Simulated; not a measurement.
Write the native input for the program that does the following.

| Property | Result |
| --- | --- |
| Task | atomic charges |
| Functional | r2SCAN |
| Dispersion | D4 |
| Potentials or basis | built-in PAW |
| Cutoff | 500 eV (not typed: the program's choice for these potentials) |
| k mesh | 6 × 6 × 6 |
| Occupations | gaussian, width 0.05 eV |
| Spin | spin-orbit coupling, no magnetisation |

Crystal: AlAs.

```
CELL_PARAMETERS angstrom
0.00000 2.83040 2.83040
2.83040 0.00000 2.83040
2.83040 2.83040 0.00000
ATOMIC_POSITIONS crystal
As 0.75000 0.75000 0.75000
Al 0.00000 0.00000 0.00000
```

One way to write it, as run:

input.yaml

```yaml
crystal:
  lattice:
    - [0.0, 2.8304, 2.8304]
    - [2.8304, 0.0, 2.8304]
    - [2.8304, 2.8304, 0.0]
  atoms:
    - { symbol: As, position: [0.75, 0.75, 0.75] }
    - { symbol: Al, position: [0.0, 0.0, 0.0] }
hamiltonian:
  xc: r2scan
  pseudopotentials: { kind: paw_fr }
  dispersion: d4
magnetization:
  noncollinear: true
  spin_orbit: true
kpoints:
  mp_grid: { grid: [6, 6, 6] }
scf:
  occupations: { method: gaussian, width: 0.05 }
output:
  forces: true
  stress: true
  eigenvalues: true
  bader: true
  populations: intrinsic
```

Potentials or basis: built-in PAW.

Command:

```console
$ dft run input.yaml --threads 2 --pin off --max-ram 5632MiB --backend cpu --events-out ev --progress --plain --runs-dir out
```

It gave:

| Item | Value |
| --- | --- |
| Pressure | 0.0 GPa |
| Band gap on the k mesh | 1.70 eV, indirect (least direct gap 2.61 eV) |
| Bader charges | As -2.09; Al +2.09 e |

Caveat: the PAW data sets come from PBE, with cores solved anew for the run's functional, which leaves a small shift of forces and pressure.

It took 27 s on 2 threads of Arm Neoverse N1 (shared host), peak memory 0.54 GiB.
